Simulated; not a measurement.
Base run

Input (lattice in Å, positions in fractions of it)
```yaml
crystal:
  lattice:
    - [4.338241, 0.056969, -0.045097]
    - [0.06744, 5.216402, 0.016419]
    - [-1.786484, -0.003718, 6.08929]
  atoms:
    - { symbol: Pb, position: [0.116419, 0.094454, 0.351077] }
    - { symbol: Pb, position: [0.829759, 0.600798, 0.784714] }
    - { symbol: S, position: [0.557401, 0.599159, 0.229624] }
    - { symbol: S, position: [0.388872, 0.075589, 0.884465] }
    - { symbol: O, position: [0.20063, 0.604091, 0.203569] }
    - { symbol: O, position: [0.73419, 0.092827, 0.915432] }
    - { symbol: O, position: [0.658247, 0.37806, 0.388206] }
    - { symbol: O, position: [0.260007, 0.872105, 0.740456] }
    - { symbol: O, position: [0.258109, 0.329174, 0.735895] }
    - { symbol: O, position: [0.679171, 0.815952, 0.38468] }
kpoints:
  mp_grid: { grid: [3, 2, 2] }
hamiltonian:
  xc: r2scan
  pseudopotentials:
    kind: all_electron
    nuclear_model: point
    lapw: { basis_error: "0.25 meV" }
scf:
  occupations: { method: fermi_dirac, width: 0.15 }
  convergence: { dr2_threshold: "1e-9 eV" }
  max_iter: 300
output:
  forces: true
  stress: true
```

Method: r²SCAN, all-electron LAPW, point nucleus.

It gives a pressure of 13.00 GPa and an rms force of 3.352 eV/Å.

Q: What changes with a first-order correction from the scalar-relativistic equation to Dirac's equation for the inner shells Pb 4p, Pb 4d, Pb 4f, S 2p and those below them?

A: The pressure rises by 0.02 GPa, the forces move by 1.1 meV/Å (rms).

The k-mesh is coarse, so these values belong to this mesh and can lie far from the converged ones. Spin–orbit coupling is left out, which matters for 6p elements such as Tl, Pb and Bi.
